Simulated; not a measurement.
**Does relaxation matter for the field gradients of MgF2 with Cd replacing Mg?**

Start: a supercell of MgF2 (rutile type, P4_2/mnm) built from a Materials Project structure (computed, not necessarily an observed phase), with all atoms left at the host's positions.

Space group Pmmm (No. 47); a = 6.5269, b = 6.5269, c = 9.1434 Å.

```
site  Wyckoff  site symmetry       x       y       z
  Cd       1b            mmm  0.5000  0.0000  0.0000
 Mg2       2s            mm2  0.5000  0.0000  0.3333
 Mg4       1e            mmm  0.0000  0.5000  0.0000
 Mg5       2r            mm2  0.0000  0.5000  0.3333
 Mg7       2q            mm2  0.0000  0.0000  0.8333
 Mg9       1c            mmm  0.0000  0.0000  0.5000
Mg10       2t            mm2  0.5000  0.5000  0.8333
Mg12       1h            mmm  0.5000  0.5000  0.5000
 F13       4w            .m.  0.6971  0.0000  0.8333
 F15       2j            2mm  0.6971  0.0000  0.5000
 F16       4x            .m.  0.1971  0.5000  0.8333
 F18       2l            2mm  0.1971  0.5000  0.5000
 F19       2o            m2m  0.5000  0.6971  0.0000
 F20       4v            m..  0.5000  0.6971  0.3333
 F22       2m            m2m  0.0000  0.1971  0.0000
 F23       4u            m..  0.0000  0.1971  0.3333
```

One atom of each set is listed.

Level of theory: DFT, PBE, plane waves and PAW, scalar-relativistic, 420 eV cutoff, Γ-centred 3×3×2 k-points, Fermi–Dirac smearing 0.01 eV.

The largest force at the start is 3.7 eV/Å. Relaxing the ions at fixed cell moves them by 0.205 Å at most (atom 26, F) and 0.078 Å rms.

| site | moved (Å) | first shell before | first shell after | V_zz before (10²¹ V/m²) | η before |
| --- | --- | --- | --- | --- | --- |
| Cd | 0.000 | 6 F at 1.98–1.99 Å | 6 F at 2.09–2.19 Å | 5.81 | 0.21 |
| Mg2 | 0.063 | 6 F at 1.98–1.99 Å | 6 F at 1.94–1.98 Å | 0.71 | 0.18 |
| Mg4 | 0.000 | 6 F at 1.98–1.99 Å | 6 F at 1.99–2.00 Å | 0.75 | 0.21 |
| Mg5 | 0.011 | 6 F at 1.98–1.99 Å | 6 F at 1.96–2.00 Å | 0.75 | 0.17 |
| Mg7 | 0.037 | 6 F at 1.98–1.99 Å | 6 F at 1.91–2.01 Å | 0.77 | 0.12 |
| Mg9 | 0.000 | 6 F at 1.98–1.99 Å | 6 F at 1.96–1.99 Å | 0.75 | 0.20 |
| Mg10 | 0.049 | 6 F at 1.98–1.99 Å | 6 F at 1.96–1.98 Å | 0.78 | 0.27 |
| F13 | 0.205 | 2 Mg at 1.98–1.99 Å, 1 Cd at 1.99 Å | 2 Mg at 1.91–1.94 Å, 1 Cd at 2.19 Å | -4.98 | 0.34 |
| F15 | 0.012 | 3 Mg at 1.98–1.99 Å | 3 Mg at 1.95–1.96 Å | -4.86 | 0.34 |
| F19 | 0.117 | 1 Cd at 1.98 Å, 2 Mg at 1.99 Å | 2 Mg at 1.96 Å, 1 Cd at 2.09 Å | -5.08 | 0.41 |
| F22 | 0.016 | 3 Mg at 1.98–1.99 Å | 3 Mg at 1.99–2.01 Å | -4.82 | 0.35 |

Question: What are V_zz and η after the relaxation?

Answer: 

```csv
site,V_zz after,η after,change of V_zz
Cd,7.79,0.63,+1.98
Mg2,0.25,0.90,–
Mg4,0.68,0.67,-0.07
Mg5,0.85,0.32,+0.10
Mg7,1.20,0.94,+0.43
Mg9,0.57,0.15,-0.18
Mg10,0.91,0.94,+0.13
F13,-5.40,0.33,-0.42
F15,-4.52,0.70,+0.34
F19,-5.48,0.42,-0.40
F22,-4.29,0.31,+0.53
```

The largest change of V_zz along a kept axis is on Cd, from 5.81 to 7.79. In per cent, |V_zz| changes by +34 on Cd, -24 to +55 on Mg, -11 to +8 on F (all sites that start above 0.5, bar those whose gradient vanishes or changes sign or whose main axis turns by over 40°). Where |V_zz| stays above 0.1 and the axes keep their order, η moves most on Mg10, from 0.27 to 0.94. On Cd, Mg7, Mg5 V_xx and V_yy change places (or their axes turn by over 50°), so the two values of η hide a larger change. On Mg2 the largest principal value lies along another axis in the second run, so the two V_zz can't be compared directly. The table leaves out 5 of the 16 sites, with |V_zz| up to 5.13; their tensors move by 0.42 at most along any direction. The statements above cover all sites. The host's own positions weren't relaxed first, so part of the change far from the defect can be the host's relaxation.

The defect repeats with the cell of 36 atoms, so it feels its images: sites between two images don't show the values beside a lone defect, and zeros or small values of η there can come from the images' arrangement. F and Mg carry a gradient in the pure host already, so the values there aren't the defect's effect alone. Without spin–orbit coupling (the program notes it for Cd) the gradients can shift by some per cent, and by up to a factor of two, as the program warns.
Before: The cell keeps the host's lattice, where the PBE pressure is 11 GPa. The neighbours have not yet relaxed around the defect (largest force 3.7 eV/Å), so the values at and beside it are those of a strained start, not of the defect in a real crystal.
After: The relaxation keeps the site symmetry mmm of the start, so the impurity can't leave its site; a start off the site could end lower. The cell keeps the host's lattice, where the PBE pressure is 9 GPa.

Run times: of two timed runs behind this (inputs of 36 atoms), the shorter needed 77 s of wall time and the longer 4.5 min, on one thread of Arm Neoverse V1. Launch command: `dft run input.yaml --threads 1 --pin off --max-ram 3072MiB --backend cpu --events-out ev --progress --plain --runs-dir out`. The machines were shared, and the program was a development build.
